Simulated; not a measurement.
# BAs: stationary points along a deformation path

These are results of an electronic-structure code, DFT LDA, scalar-relativistic, plane waves, PAW, not measurements. Settings: plane waves to 420 eV, k-mesh 12×12×12 (Γ-centred), Gaussian smearing 0.05 eV. No spin polarisation. Energies are free energies at this smearing, counted from the undisturbed cell; pressure is positive in compression.

The undisturbed cell (as given, not relaxed at this level; it stands at -3.9 GPa):

```
B As
1.0
     0.00000    2.38850    2.38850
     2.38850    0.00000    2.38850
     2.38850    2.38850    0.00000
B As
1 1
Cartesian
  0.0000 0.0000 0.0000
  3.5827 3.5827 3.5827
```

At fixed volume and fractional coordinates, lengths along (0.577, 0.577, 0.577) are scaled against those across it; ρ is that ratio over its starting value. V = 13.626 Å³/atom. Δσ is the stress along the axis less the mean stress across it (compression positive).

```csv
ρ,ΔE (meV/atom),Δσ (GPa),space group
0.500,6341.2,373.78,R3m
0.600,3216.2,239.48,R3m
0.710,1353.8,151.77,R3m
0.850,272.7,62.46,R3m
0.930,51.1,25.47,R3m
1.000,0.0,0.00,F-43m
1.080,52.2,-23.38,R3m
1.200,275.2,-49.82,R3m
1.410,821.9,-65.30,R3m
1.700,1522.4,-69.17,R3m
2.000,2119.9,-61.67,R3m
```

Q: How does the stress give the slope of the energy, and where is the energy stationary?

A: Along the path d ln(length) is 2/3 d ln ρ on the axis and −1/3 d ln ρ across it, so dE/d ln ρ = −(2/3) V Δσ: the energy falls with ρ where Δσ is positive. Δσ vanishes or changes sign at ρ = 1.000 (F-43m), a minimum at 0.0 meV/atom. Pairs of stationary points between two samples would go unseen, and could change a minimum read from distant neighbours into a maximum. At ρ = 1.000 the cell is cubic, where symmetry alone makes the stress isotropic and the slope zero.

Q: Which shear constant sets the curvature at ρ = 1?

A: For a cubic crystal E/V = (2/3) C (ln ρ)² with C = C44, so Δσ = −2C ln ρ. The parabola of Δσ against ln ρ through ρ = 0.930, 1 and 1.080 gives C ≈ 164 GPa with the ions clamped, rough because the steps are large. It is the stress–strain coefficient at this cell's pressure of -3.9 GPa, not the zero-pressure constant.

Forces appear on the atoms along this scan, and letting them relax would lower the energy and soften the response. The gap closes along the scan, which can put kinks into the curve.

Cost: 11 runs of about 1 core-minutes in all, on Arm Neoverse V2 (shared hosts).